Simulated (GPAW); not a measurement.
# SnS2 in GPAW: notebook

Runs on SnS2. Level: PBE. Tasks: single point.

Everything below comes from runs of GPAW 26.7.0. Logs are shortened: lines on timing, memory, paths and dates and some standing lists are left out, and cuts for length are marked. The log counts tension as positive stress, the text compression.

## 1. The cell of the first run

The cell holds a slab with vacuum, 3 atoms: a = 3.598 Å, b = 3.598 Å, c = 17.900 Å, α = 90.00°, β = 90.00°, γ = 120.00°.

## 2. Single point, PBE (the (0 0 1) slab of SnS2, cut from the database cell, not relaxed)

File run.py:

```python
import numpy as np
from ase import Atoms
from ase.dft.bandgap import bandgap
from ase.io import write
from gpaw import GPAW, PW

atoms = Atoms(['S', 'Sn', 'S'],
              cell=[[3.5983003419, 0, 0.0],
                    [-1.799150171, 3.1162195065, 0.0],
                    [0.0, 0.0, 17.899733]],
              scaled_positions=[[0.3333333333, 0.6666666666, 0.4190006633],
                                [0.0, 0.0, 0.5000000056],
                                [0.6666666667, 0.3333333334, 0.5809993479]],
              pbc=True)
atoms.pbc = (True, True, False)

calc = GPAW(mode=PW(450),
            xc='PBE',
            kpts={'size': (9, 9, 1), 'gamma': True},
            occupations={'name': 'fermi-dirac', 'width': 0.05},
            nbands=24,
            convergence={'density': 1e-05, 'energy': 1e-05},
            maxiter=150,
            poissonsolver={'dipolelayer': 'xy'},
            txt='gpaw.txt')
atoms.calc = calc
energy = atoms.get_potential_energy()
forces = atoms.get_forces()
calc.write('gs.gpw')
write('result.traj', atoms)
print(f'Energy: {energy:.6f} eV')
print('Forces (eV/A):')
print(forces.round(4))
print('Fermi level:', round(calc.get_fermi_level(), 4), 'eV')
print(f'Gap: {bandgap(calc)[0]:.4f} eV, direct: {bandgap(calc, direct=True)[0]:.4f} eV')

v = calc.get_electrostatic_potential().mean(axis=(0, 1))
z = np.arange(len(v)) * atoms.cell[2, 2] / len(v)
ef = calc.get_fermi_level()
np.savetxt('planar.dat', np.c_[z, v], fmt='%.4f')
below, above = np.interp([1.5, atoms.cell[2, 2] - 1.5], z, v) - ef
print(f'Work functions: bottom {below:.4f} eV, top {above:.4f} eV')
print('Dipole moment:', *calc.get_dipole_moment().round(5), 'e A')
```

Potentials or basis: GPAW PAW data sets (gpaw-data 1.2.1), pw.

Started as:

```console
$ OMP_NUM_THREADS=1 python run.py
```

gpaw.txt:

```text
__  _  _
 | _ |_)|_||  |
 |__||  | ||/\| - 26.7.0

Input parameters:
  mode=PW(ecut=450.00000000000006),
  convergence={'density': 1e-05, 'energy': 1e-05},
  kpts=MonkhorstPack(size=(9, 9, 1), gamma=True),
  maxiter=150,
  nbands=24,
  occupations=Occupations(name='fermi-dirac', width=0.05),
  poissonsolver=PoissonSolver(dipolelayer='xy'),
  xc=XC(name='PBE')

Diagonalizing LCAO Hamiltonian
Converting LCAO to pw mode

            S

       SnS

Atoms  # Å, Bohr magnetons
|   | symbol |         x |        y |         z |    initial magnetic moments |
|---|--------|-----------|----------|-----------|-----------------------------|
| 0 |      S | -0.000000 | 2.077480 |  7.500000 | ( 0.0000,  0.0000,  0.0000) |
| 1 |     Sn |  0.000000 | 0.000000 |  8.949867 | ( 0.0000,  0.0000,  0.0000) |
| 2 |      S |  1.799150 | 1.038740 | 10.399733 | ( 0.0000,  0.0000,  0.0000) |

Unit cell  # Å
| periodic |         x |        y |         z |   lengths |     angles |
|----------|-----------|----------|-----------|-----------|------------|
|      yes |  3.598300 | 0.000000 |  0.000000 |  3.598300 |  90.000000 |
|      yes | -1.799150 | 3.116220 |  0.000000 |  3.598300 |  90.000000 |
|       no |  0.000000 | 0.000000 | 17.899733 | 17.899733 | 120.000000 |

Number of symmetries: 12
Symmetry operations  # r_c * U_cc + t_c -> r_c
|    | kind |            matrix            |
|----|------|------------------------------|
|  0 |  σ   |  1, 1, 0,  0,-1, 0,  0, 0, 1 |
|  1 |  S6  |  1, 1, 0, -1, 0, 0,  0, 0,-1 |
|  2 |  E   |  1, 0, 0,  0, 1, 0,  0, 0, 1 |
|  3 |  C2  |  1, 0, 0, -1,-1, 0,  0, 0,-1 |
|  4 |  C2  |  0, 1, 0,  1, 0, 0,  0, 0,-1 |
|  5 |  C3  |  0, 1, 0, -1,-1, 0,  0, 0, 1 |
|  6 |  S6  |  0,-1, 0,  1, 1, 0,  0, 0,-1 |
|  7 |  σ   |  0,-1, 0, -1, 0, 0,  0, 0, 1 |
|  8 |  σ   | -1, 0, 0,  1, 1, 0,  0, 0, 1 |
|  9 |  i   | -1, 0, 0,  0,-1, 0,  0, 0,-1 |
| 10 |  C3  | -1,-1, 0,  1, 0, 0,  0, 0, 1 |
| 11 |  C2  | -1,-1, 0,  0, 1, 0,  0, 0,-1 |

BZ-sampling:
  Number of BZ points: 81
  Number of IBZ points: 12

  Monkhorst-Pack size: [9, 9, 1]
  Monkhorst-Pack shift: [0, 0, 0]

K-points  # in reciprocal-cell coordinates
|     |                                coordinates |     weight |
|-----|--------------------------------------------|------------|
|   0 | (  0.00000000,   0.00000000,   0.00000000) | 0.01234568 |
|   1 | (  0.11111111,   0.00000000,   0.00000000) | 0.07407407 |
|   2 | (  0.22222222,  -0.11111111,   0.00000000) | 0.07407407 |
|   3 | (  0.22222222,   0.00000000,   0.00000000) | 0.07407407 |
|   4 | (  0.33333333,  -0.11111111,   0.00000000) | 0.14814815 |
|   5 | (  0.33333333,   0.00000000,   0.00000000) | 0.07407407 |
|   6 | (  0.33333333,   0.33333333,   0.00000000) | 0.02469136 |
|   7 | (  0.44444444,  -0.22222222,   0.00000000) | 0.07407407 |
|   8 | (  0.44444444,  -0.11111111,   0.00000000) | 0.14814815 |
|   9 | (  0.44444444,   0.00000000,   0.00000000) | 0.07407407 |
| ... |                                            |            |
|  11 | (  0.44444444,   0.44444444,   0.00000000) | 0.07407407 |

Plane wave coefficients: 4376
Cutoff: 450.00000000000006 eV

Spin-components: 1 (collinear spins)
Bands:           24
Projectors:      16
Spin-degeneracy: 2
Datatype:        complex128

Parallelization:
  kpt:    1
  domain: 1
  band:   1

Density:
  Valence electrons: 26.0
  Components: 1
  Grid points: [18 18 90]
  Charge: 0.0  # |e|

Potential:
  Grid points: [18 18 90]

species:
  S:
    name:    Sulfur
    Z:       16.0
    valence: 6
    core:    10
    charge:  0.0  # [|e|]
    compensation charges:
      type: gauss
      rc: 0.24  # [Å]
      lmax: 2
    cutoffs:
      filter: 1.77  # [Å]
      core: 1.66  # [Å]
    projectors
    | kind |    occ | energy [eV] | rcut [Å] |
    |------|--------|-------------|----------|
    |   3s |  2.000 |     -17.254 |    0.974 |
    |   3p |  4.000 |      -7.008 |    0.979 |
    |    s |        |       9.957 |    0.974 |
    |    p |        |      20.203 |    0.979 |
    |    d |        |       0.000 |    0.900 |

    Using partial waves for S as LCAO basis

  Sn:
    name:    Tin
    Z:       50.0
    valence: 14
    core:    36
    charge:  0.0  # [|e|]
    compensation charges:
      type: gauss
      rc: 0.38  # [Å]
      lmax: 2
    cutoffs:
      filter: 2.23  # [Å]
      core: 2.35  # [Å]
    projectors
    | kind |    occ | energy [eV] | rcut [Å] |
    |------|--------|-------------|----------|
    |   5s |  2.000 |     -10.538 |    1.201 |
    |   5p |  2.000 |      -3.696 |    1.270 |
    |   4d | 10.000 |     -25.845 |    1.185 |
    |    s |        |      16.674 |    1.201 |
    |    p |        |      23.515 |    1.270 |
    |    d |        |       1.367 |    1.185 |

    Using partial waves for Sn as LCAO basis

Reference energy: -189725.933102  # eV

eigensolver:
  PPCG
  Converge bands: occupied
  niter=2

density mixing:
  MSR1-Mixer
  Pratt-step length: 0.05
  Maximum mixing coefficient: 0.75
  Old densities: 10
  SVD Regularization: 0.005
  Good broyden scale: 1.0
  Trust region scale: 1.0
  Backstep threshold: 4.0
  History deletion threshold: 6.0
  Fourier metric: weight=20.0, sigma=0.015

occupation numbers:
  Fermi-Dirac:
    width: 0.0500  # eV

<gpaw.new.pw.poisson.DipoleLayerPWPoissonSolver object>
xc functional:
  name: PBE with 2 nearest neighbor stencil

convergence criteria:
- Maximum integral of absolute [dens]ity change: 1e-05 electrons / valence electron
- Maximum [total energy] change in last 3 cyles: 1e-05 eV / valence electron
- Maximum integral of absolute [eigenst]ate change: 4e-08 eV^2 / valence electron
maximum number of iterations: 150

SCF iterations
|iter     | |      energy | eigst |  dens |
|---------|-|-------------|-------|-------|
|iter:   1| |  -13.724268 | +0.19 |       |
|iter:   2| |  -13.643066 | -1.53 | -1.13 |
|iter:   3| |  -13.324895 | -1.55 | -1.18 |
|iter:   4| |  -13.271330 | -2.06 | -1.59 |
|iter:   5| |  -13.270907 | -3.59 | -1.95 |
|iter:   6| |  -13.270731 | -3.78 | -2.30 |
|iter:   7| |  -13.270749c| -5.06 | -3.32 |
|iter:   8| |  -13.270753c| -6.01 | -3.85 |
|iter:   9| |  -13.270753c| -6.87 | -4.55 |
|iter:  10| |  -13.270753c| -7.85c| -5.02c|

Converged in 10 steps
Energy contributions relative to reference atoms: (reference = -189725.933102)

Energy contributions:
  Kinetic:          28.449587
  Coulomb:         -25.330436
  Zero:              0.029346
  External:          0.000000
  Xc:              -16.419250
  Entropy:          -0.000000
  Spinorbit:         0.000000
  ----------------------------
  Free energy:     -13.270753
  Extrapolated:    -13.270753

dipole moment: (-5.973384, -10.346205, 0.000015)  # |e|*Ang

Fermi level: -2.029
Eigenvalues  # (at kpt = [0.000, 0.000, 0.000])
| band index |      eig [eV] | occ [0-2] |
|------------|---------------|-----------|
|          0 |       -23.734 |     2.000 |
|        ... |               |           |
|          5 |       -16.771 |     2.000 |
|          6 |       -14.826 |     2.000 |
|          7 |        -7.849 |     2.000 |
|          8 |        -3.877 |     2.000 |
|          9 |        -3.455 |     2.000 |
|         10 |        -3.455 |     2.000 |
|         11 |        -3.029 |     2.000 |
|         12 |        -3.029 |     2.000 |
|         13 |        -0.143 |     0.000 |
|         14 |         1.014 |     0.000 |
|         15 |         2.646 |     0.000 |
|         16 |         2.646 |     0.000 |
|         17 |         3.349 |     0.000 |
|         18 |         3.481 |     0.000 |
|         19 |         4.416 |     0.000 |
|         20 |         5.683 |     0.000 |
|        ... |               |           |
|         23 |         6.523 |     0.000 |

Gap: 1.789 eV
Transition (v -> c):
  (s=0, k=1, n=12, [0.11, 0.00, 0.00]) -> (s=0, k=9, n=13, [0.44, 0.00, 0.00])
Direct/indirect transitions are different
Direct gap: 2.045 eV
Transition at: (s=0, k=9, n=12, [0.44, 0.00, 0.00])
vacuum-level: 3.795  # V
Workfunctions: 5.824, 5.824 eV (top, bottom)

Forces  # eV/Ang
|        x |        y |        z |
|----------|----------|----------|
|  0.00000 | -0.00000 | -0.72900 |  # S    0
| -0.00000 |  0.00000 |  0.00000 |  # Sn   1
|  0.00000 |  0.00000 |  0.72900 |  # S    2

# Writing to gs.gpw (mode='')
```

Run time: 49 s. Hardware: 1 thread of Intel Xeon at 2.50GHz (Skylake/Cascade Lake), shared host; peak memory 0.2 GiB.

What came out:

```yaml
Free_energy: -13.2708 eV
Largest_force: 0.729 eV/Å
Band_gap_on_the_k_mesh: 1.79 eV, indirect (least direct gap 2.05 eV)
Dipole_across_the_slab: 0.00 e·Å
Ionisation_potential_of_the_upper_face: 6.73 eV
Electron_affinity_of_the_upper_face: 4.94 eV
Work_function_of_the_upper_face: 5.82 eV
Work_function_of_the_lower_face: 5.82 eV
```

Forces in eV/Å, atoms in the order of the input:
```
S    0.000  0.000 -0.729
Sn   0.000  0.000  0.000
S    0.000  0.000  0.729
```

Levels at points of the mesh, in eV from the valence-band top:
| k point | band 9 | band 10 | band 11 | band 12 | band 13 | band 14 | band 15 | band 16 | band 17 | band 18 |
| --- | --- | --- | --- | --- | --- | --- | --- | --- | --- | --- |
| (0.00, 0.00, 0.00) | -0.94 | -0.52 | -0.52 | -0.09 | -0.09 | 2.79 | 3.95 | 5.58 | 5.58 | 6.29 |

Caveat: the Fermi level lies in a gap; spin-orbit coupling is left out, which moves the levels of the heavy elements.

## 3. Single point, PBE (the (0 0 1) slab of SnS2, cut from the database cell, not relaxed)

Edit run.py of step 2 so:

```diff
@@ -6,9 +6,12 @@
 
-atoms = Atoms(['S', 'Sn', 'S'],
+atoms = Atoms(['S', 'Sn', 'S', 'S', 'Sn', 'S'],
               cell=[[3.5983003419, 0, 0.0],
                     [-1.799150171, 3.1162195065, 0.0],
-                    [0.0, 0.0, 17.899733]],
-              scaled_positions=[[0.3333333333, 0.6666666666, 0.4190006633],
-                                [0.0, 0.0, 0.5000000056],
-                                [0.6666666667, 0.3333333334, 0.5809993479]],
+                    [0.0, 0.0, 23.393733]],
+              scaled_positions=[[0.3333333333, 0.6666666666, 0.3205986834],
+                                [0.0, 0.0, 0.3825753932],
+                                [0.6666666667, 0.3333333334, 0.4445521029],
+                                [0.3333333333, 0.6666666666, 0.5554479056],
+                                [0.0, 0.0, 0.6174246154],
+                                [0.6666666667, 0.3333333334, 0.6794013251]],
               pbc=True)
@@ -20,3 +23,3 @@
             occupations={'name': 'fermi-dirac', 'width': 0.05},
-            nbands=24,
+            nbands=43,
             convergence={'density': 1e-05, 'energy': 1e-05},
```

Potentials or basis: GPAW PAW data sets (gpaw-data 1.2.1), pw.

Started as:

```console
$ OMP_NUM_THREADS=1 python run.py
```

Run time: 1.9 min. Hardware: 1 thread of Intel Xeon at 2.50GHz (Skylake/Cascade Lake), shared host; peak memory 0.25 GiB.

Results (log left out):

| Quantity | Value |
| --- | --- |
| Free energy | -26.3945 eV |
| Largest force | 0.738 eV/Å |
| Band gap on the k mesh | 1.66 eV, indirect (least direct gap 1.92 eV) |
| Dipole across the slab | 0.00 e·Å |
| Ionisation potential of the upper face | 6.60 eV |
| Electron affinity of the upper face | 4.94 eV |
| Work function of the upper face | 5.76 eV |
| Work function of the lower face | 5.76 eV |

Forces on the atoms (eV/Å):
```
S    0.000  0.000 -0.738
Sn   0.000  0.000 -0.090
S    0.000  0.000  0.430
S    0.000  0.000 -0.430
Sn   0.000  0.000  0.090
S    0.000  0.000  0.738
```

Levels at points of the mesh, in eV from the valence-band top:
```tsv
k point	band 23	band 24	band 25	band 26	band 27	band 28	band 29	band 30
(0.00, 0.00, 0.00)	-0.31	-0.31	-0.19	-0.19	2.47	3.21	3.74	3.84
```

Caveat: the Fermi level lies in a gap; spin-orbit coupling is left out, which moves the levels of the heavy elements.

(Continued in part 2 of 2.)
